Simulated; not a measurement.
A relaxation computed with an electronic-structure code, from input to last step.

```yaml
crystal:
  lattice:
    - [3.61, 0.0, 0.0]
    - [0.0, 3.61, 0.0]
    - [0.0, 0.0, 7.94]
  atoms:
    - { symbol: Hf, position: [0.0, 0.5, 0.275] }
    - { symbol: Hf, position: [0.5, 0.0, 0.725] }
    - { symbol: Ge, position: [0.0, 0.0, 0.0] }
    - { symbol: Ge, position: [0.5, 0.5, 0.0] }
    - { symbol: S, position: [0.0, 0.5, 0.617] }
    - { symbol: S, position: [0.5, 0.0, 0.383] }
basis:
  ecutwfc: 420
kpoints:
  mp_grid: { grid: [10, 10, 6] }
hamiltonian:
  xc: pbesol
scf:
  occupations: { method: gaussian, width: 0.1 }
output:
  forces: true
  stress: true
  eigenvalues: true
relax:
  adjacent_minimum: "off"
  f_tol: 0.01
  max_steps: 40
```

```bash
dft run input.yaml --threads 1 --pin off --max-ram 2560MiB --backend cpu --events-out ev --progress --plain --runs-dir out
```

Method: DFT PBEsol, scalar-relativistic, plane waves, PAW.

Of 3 frames 3 are shown, positions in Å and forces in eV/Å; the SCF threshold varies from step to step. The mark taken_back stands on steps that the optimiser undid.

```xyz
6
Lattice="3.6100 0.0000 0.0000 0.0000 3.6100 0.0000 0.0000 0.0000 7.9400" Properties=species:S:1:pos:R:3:forces:R:3 pbc="T T T" step=1 free_energy_over_end_meV_per_atom=0.48
Hf    0.0000    1.8050    2.1835    0.0000    0.0000    0.0460
Hf    1.8050    0.0000    5.7565    0.0000    0.0000   -0.0460
Ge    0.0000    0.0000    0.0000    0.0000    0.0000    0.0000
Ge    1.8050    1.8050    0.0000    0.0000    0.0000    0.0000
S     0.0000    1.8050    4.8990    0.0000    0.0000    0.1734
S     1.8050    0.0000    3.0410    0.0000    0.0000   -0.1734
6
Lattice="3.6100 0.0000 0.0000 0.0000 3.6100 0.0000 0.0000 0.0000 7.9400" Properties=species:S:1:pos:R:3:forces:R:3 pbc="T T T" step=2 free_energy_over_end_meV_per_atom=1.27 taken_back
Hf    0.0000    1.8050    2.1924    0.0000    0.0000   -0.1398
Hf    1.8050    0.0000    5.7476    0.0000    0.0000    0.1398
Ge    0.0000    0.0000    0.0000    0.0000    0.0000    0.0000
Ge    1.8050    1.8050    0.0000    0.0000    0.0000    0.0000
S     0.0000    1.8050    4.9402    0.0000    0.0000   -0.2615
S     1.8050    0.0000    2.9998    0.0000    0.0000    0.2615
6
Lattice="3.6100 0.0000 0.0000 0.0000 3.6100 0.0000 0.0000 0.0000 7.9400" Properties=species:S:1:pos:R:3:forces:R:3 pbc="T T T" step=3 free_energy_over_end_meV_per_atom=0.00
Hf    0.0000    1.8050    2.1857    0.0000    0.0000   -0.0097
Hf    1.8050    0.0000    5.7543    0.0000    0.0000    0.0097
Ge    0.0000    0.0000    0.0000    0.0000    0.0000    0.0000
Ge    1.8050    1.8050    0.0000    0.0000    0.0000    0.0000
S     0.0000    1.8050    4.9150    0.0000    0.0000    0.0015
S     1.8050    0.0000    3.0250    0.0000    0.0000   -0.0015
```

Time: 110 s on 1 thread of Arm Neoverse V2, with other jobs on the host, peak memory 0.62 GiB.

Spin–orbit coupling is left out, which can shift energies with elements as heavy as these.